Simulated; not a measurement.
# CaNi2 under changes of volume

One of the cells (15.073 Å³/atom); the others are scaled copies at fixed shape and fractional positions:

```
Ni Ca
1.0
     0.00000    3.56266    3.56266
     3.56266    0.00000    3.56266
     3.56266    3.56266    0.00000
Ni Ca
4 2
Direct
  0.12500 0.12500 0.62500
  0.12500 0.62500 0.12500
  0.62500 0.12500 0.12500
  0.12500 0.12500 0.12500
  0.75000 0.75000 0.75000
  0.50000 0.50000 0.50000
```

The cell is a database's computed one.

* Program: an electronic-structure code
* Functional: exchange-only PBE
* Potentials or basis: built-in PAW
* Cutoff: 420 eV (not typed: the program's choice for these potentials)
* k mesh: 7 × 7 × 7
* Occupations: fermi-dirac, width 0.05 eV
* Spin: collinear spin, ferromagnetic start
* Starting moments: [1.0, 1.0, 1.0, 1.0, 0.0, 0.0] μB

```csv
volume (Å³/atom),energy over the lowest point (meV/atom),pressure (GPa)
14.169,?,?
14.470,152.85,23.1
14.772,112.40,20.1
15.073,77.37,17.3
15.375,47.24,14.8
15.676,21.58,12.6
15.978,0.00,10.5
```

Q: What does the run at 14.169 Å³/atom give?

A: Energy over the lowest point 199.25 meV/atom; pressure 26.4 GPa.

Worked out: A Birch-Murnaghan fit of order 3 (a polynomial in V^(-2/3)) to the other rows has no minimum within the range. It gives 199.06 meV/atom at 14.169 Å³/atom, against the run's 199.25, and -dE/dV = 26.3 GPa, against 26.4.

Energies are extrapolated to zero smearing.

Caveats: the PAW data sets come from PBE, with cores solved anew for the run's functional, which leaves a small shift of forces and pressure; the starting moments weren't kept.

Time and hardware: 7 timed runs behind this (inputs of 6 atoms) needed 25 to 38 s of wall time each (median 31 s), on 2 threads of AMD EPYC (Zen 3). Launch command: `dft run input.yaml --threads 2 --pin off --max-ram 5120MiB --backend cpu --events-out ev --progress --plain --runs-dir out`. The hosts were shared with other jobs. The program was a development build.
